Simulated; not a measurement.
Mn3Si under pressure

The calculation used an electronic-structure code, DFT PBEsol, scalar-relativistic, plane waves, PAW. Run with 420 eV cutoff, 14×14×14 k-mesh, Gaussian smearing of 0.10 eV, collinear spin.

Reference structure (relaxed):

```yaml
crystal:
  lattice:
    - [0.00000, 2.78226, 2.78226]
    - [2.78226, 0.00000, 2.78226]
    - [2.78226, 2.78226, 0.00000]
  atoms:
    - { symbol: Mn, position: [0.50000, 0.50000, 0.50000] }
    - { symbol: Mn, position: [0.25000, 0.25000, 0.25000] }
    - { symbol: Mn, position: [0.75000, 0.75000, 0.75000] }
    - { symbol: Si, position: [0.00000, 0.00000, 0.00000] }
```

Cell and atoms are relaxed at each pressure within the symmetry of the start, at zero temperature, so transitions that lower the symmetry aren't seen. The k-mesh given is that at zero pressure and may differ at others. a, b and c are the lengths of the cell vectors above. ΔH is E + PV over the energy at zero pressure.

```csv
P (GPa),V (Å³/atom),V/V0,a (Å),b (Å),c (Å),ΔH (eV/atom),moment (μB/cell)
-1,10.81,1.004,3.940,3.940,3.940,-0.067,1.07
0,10.77,1.000,3.935,3.935,3.935,0.000,1.08
1,10.72,0.995,3.929,3.929,3.929,0.067,1.09
4,10.58,0.983,3.912,3.912,3.912,0.267,1.12
12,10.27,0.953,3.872,3.872,3.872,0.787,1.23
25,9.84,0.914,3.819,3.819,3.819,1.603,1.44
50,9.25,0.859,3.740,3.740,3.740,3.089,1.46
90,8.59,0.797,3.648,3.648,3.648,5.311,1.22
```

Timing: 8 of the runs behind this (inputs of 4 atoms) took 45 to 88 s of wall time each (median 74 s), on one thread of Arm Neoverse V2. Among them: PBEsol cell relaxation, 67 s. Launch command: `dft run input.yaml --threads 1 --pin off --max-ram 2560MiB --backend cpu --events-out ev --progress --plain --runs-dir out`. The hosts were shared with other jobs. The program was a development build.
